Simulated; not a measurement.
The system is LiO.

```
CELL_PARAMETERS angstrom
2.53812 0.00000 0.00000
0.00000 2.53812 0.00000
0.00000 0.00000 2.53812
ATOMIC_POSITIONS crystal
O 0.00000 0.00000 0.00000
Li 0.50000 0.50000 0.50000
```

The cell comes from a database or a generator and needn't be the stable form of this composition.

```yaml
Program: an electronic-structure code
Task: relaxation of cell and atoms
Functional: HSE03
Potentials_or_basis: built-in PAW
Cutoff: "420 eV (not typed: the program's choice for these potentials)"
k_mesh: 5 × 5 × 5
Occupations: fermi-dirac, width 0.05 eV
Spin: no spin polarisation
```

At the start: volume 8.18 Å³/atom.

Problem. Where does the relaxation end?

Solution. It ends after 7 steps and the volume is 7.25 Å³/atom (-11.3 %); space group Pm-3m (No. 221, to 0.05 Å).

The path:
```tsv
step	energy change (eV)	largest force (eV/Å)	volume (Å³)
1	0.0000	0.0000	16.35
2	-0.0427	0.0000	15.55
3	-0.0659	0.0000	14.41
4	-0.0659	0.0000	14.58
5	-0.0630	0.0000	14.58
6	-0.0633	0.0000	14.50
7	-0.0632	0.0000	14.50
```

Final structure:
```yaml
crystal:
  lattice:
    - [2.43858, 0.00000, 0.00000]
    - [0.00000, 2.43858, 0.00000]
    - [0.00000, 0.00000, 2.43858]
  atoms:
    - { symbol: O, position: [0.00000, 0.00000, 0.00000] }
    - { symbol: Li, position: [0.50000, 0.50000, 0.50000] }
```

Caveat: the k mesh is coarse (spacing up to 0.50 Å⁻¹), so the values aren't converged, least of all with exact exchange; the plane-wave basis is chosen anew once the cell has moved, so the energies of steps on either side of that aren't comparable; the pressure holds a Pulay correction of +0.5 GPa for the finite cutoff; an odd number of electrons without spin polarisation forces a metal; a magnetic or distorted state may lie lower; the PAW data sets come from PBE, with cores solved anew for the run's functional, which leaves a small shift of forces and pressure.

Cost: the HSE03 cell relaxation behind this (2 atoms in its input) took 26 s on one NVIDIA H100 GPU, with 2 threads of AMD EPYC 7R13 (Zen 3). The host was shared, and the program was a development build.
